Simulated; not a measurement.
Density of states of Ti2SnC (P6_3/mmc, a = 3.176 Å, b = 3.176 Å, c = 13.794 Å, α = 90.00°, β = 90.00°, γ = 120.00°), in states per eV and primitive cell, averaged over bins of 0.4 eV. All numbers below come from DFT PBE, scalar-relativistic, plane waves, PAW.

Plane waves to 420 eV, a k mesh through Γ of 12×12×4 on the computed 8-atom cell and Gaussian smearing (0.10 eV); no spin polarisation.

The cell is relaxed at this level. The states (both spins) are summed by tetrahedra on a 18×18×6 mesh at the self-consistent density. Energies are bin centres; the table starts no lower than −8 eV and ends at 6 eV, or lower where the solved bands end.

It is a metal at this level.

```csv
E − E_F (eV),total,Ti 3d,Sn 5p,C 2p,Sn 5s
-7.85,0.79,0.07,0.22,0.01,0.42
-7.45,0.81,0.07,0.21,0.01,0.45
-7.05,0.88,0.09,0.19,0.01,0.52
-6.65,1.17,0.12,0.16,0.02,0.78
-6.25,0.79,0.10,0.10,0.01,0.55
-5.85,0.60,0.09,0.07,0.04,0.34
-5.45,0.60,0.11,0.16,0.15,0.04
-5.05,1.99,0.48,0.40,0.64,0.08
-4.65,5.04,1.41,0.65,1.92,0.12
-4.25,3.11,0.80,0.58,1.19,0.08
-3.85,4.60,1.26,0.97,1.76,0.15
-3.45,5.59,1.72,0.91,2.38,0.19
-3.05,9.19,3.71,0.53,4.57,0.11
-2.65,5.97,2.31,1.15,2.19,0.15
-2.25,5.01,1.84,2.09,0.69,0.11
-1.85,5.66,2.51,2.42,0.34,0.11
-1.45,3.93,3.05,0.59,0.07,0.09
-1.05,3.20,2.57,0.39,0.07,0.06
-0.65,2.57,2.15,0.23,0.06,0.04
-0.25,2.87,2.31,0.34,0.07,0.04
0.15,4.69,3.91,0.44,0.11,0.06
0.55,6.07,5.11,0.47,0.17,0.11
0.95,7.39,6.16,0.55,0.20,0.08
1.35,7.60,6.53,0.46,0.18,0.10
1.75,6.75,5.53,0.53,0.16,0.23
2.15,11.37,9.75,0.70,0.34,0.20
2.55,9.45,7.80,0.80,0.26,0.25
2.95,5.94,4.13,0.75,0.30,0.33
3.35,5.82,3.37,0.68,0.85,0.33
3.75,5.49,2.91,0.73,1.00,0.15
```

The columns after the total are the main Löwdin projections on the occupied valence shells of the potentials; 4 others are left out. The rest of the total lies in those, in shells that are empty in the free atom, which aren't projected, and between the atoms.

Whether Ti2SnC exists in this form wasn't checked.

Cost: 1 run of about 2.5 core-minutes, on Arm Neoverse V1 (shared hosts).